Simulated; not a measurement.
CrAuS2 (R3m); total moment held at 2.69 μB.

```
Cr S Au
1.0
     1.74115    1.00525    7.15433
    -1.74115    1.00525    7.15433
     0.00000   -2.01051    7.15433
Cr S Au
1 2 1
Direct
  0.33327 0.33327 0.33327
  0.94030 0.94030 0.94030
  0.72530 0.72530 0.72530
  0.83270 0.83270 0.83270
```

The geometry is a structure as deposited in COD, held fixed and not relaxed.

Settings: PBE, 10×10×10 k mesh, Fermi–Dirac smearing of 0.1 eV. PAW means the program on its default frozen-core files. Site moments are integrated in spheres about the atoms. Start moments (μB): Cr1 2.69.

The self-consistent cycle went as follows.

| iteration | Harris–Foulkes energy less the last (meV) | density residual (eV) | M (μB) | ∫|m| (μB) |
| --- | --- | --- | --- | --- |
| 1 | -10825.080 | 3.6e+02 | 2.6900 | 2.7191 |
| 2 | -6254.288 | 3.9e+01 | 2.6900 | 2.6900 |
| 3 | -1071.985 | 7.4e+00 | 2.6900 | 2.7468 |
| 4 | -289.944 | 3.0e+00 | 2.6900 | 2.9204 |
| 5 | -131.109 | 6.3e-01 | 2.6900 | 2.9301 |
| 6 | -60.357 | 4.2e-01 | 2.6900 | 3.0133 |
| 7 | -15.614 | 1.2e-01 | 2.6900 | 3.0403 |
| 8 | -3.845 | 3.4e-02 | 2.6900 | 3.0447 |
| 9 | -1.492 | 1.2e-02 | 2.6900 | 3.0336 |
| 10 | -0.016 | 9.6e-04 | 2.6900 | 3.0236 |
| 11 | 0.015 | 1.1e-05 | 2.6900 | 3.0178 |
| 12 | 0.000 | 1.3e-06 | 2.6900 | 3.0174 |
| 13 | 0.000 | 4.0e-07 | 2.6900 | 3.0176 |
| 14 | 0.000 | 1.0e-08 | 2.6900 | 3.0175 |

Site moments (μB): Cr1 2.45, S2 -0.05, S3 -0.05, Au4 -0.01. Cell moment 2.69 μB.

The runs typed with the search for lower states off end where their start leads. Spin–orbit coupling is left out although heavy atoms are present. These are results for the start and cell typed. The real compound can order otherwise, in a larger cell, or not at all, since semilocal functionals without spin fluctuations often overstate magnetism; near a collapse of the moment, mesh and smearing move it by tens of per cent.

Time and hardware: the run behind this (4 atoms in its input) needed 26 s on 2 threads of Arm Neoverse V2, with a peak memory of 0.6 GiB. The command was `dft run input.yaml --threads 2 --pin off --max-ram 6144MiB --backend cpu --events-out ev --progress --plain --runs-dir out`. The host was shared with other jobs. The program was a development build.
